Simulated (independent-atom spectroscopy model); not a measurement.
**Neutron scattering length density of KCrO₂**

Material: KCrO₂, density 4.27 g/cm³ (from a cell in the Crystallography Open Database). Computed from tabulated neutron scattering lengths and cross sections; absorption goes as the wavelength, and magnetic scattering is left out.

Wavelength 4 Å.

* Scattering length density: 3.95 × 10⁻⁶ Å⁻²
* Critical q: 0.0141 Å⁻¹
* Absorption coefficient: 0.239 cm⁻¹
* Incoherent coefficient: 0.0439 cm⁻¹
* N × coherent cross section (no crystal structure): 0.247 cm⁻¹
* 1/e length, absorption and incoherent: 35.3 mm
* X-ray scattering length density at Cu Kα (rₑNΣf₁, Henke): 34.9 × 10⁻⁶ Å⁻²
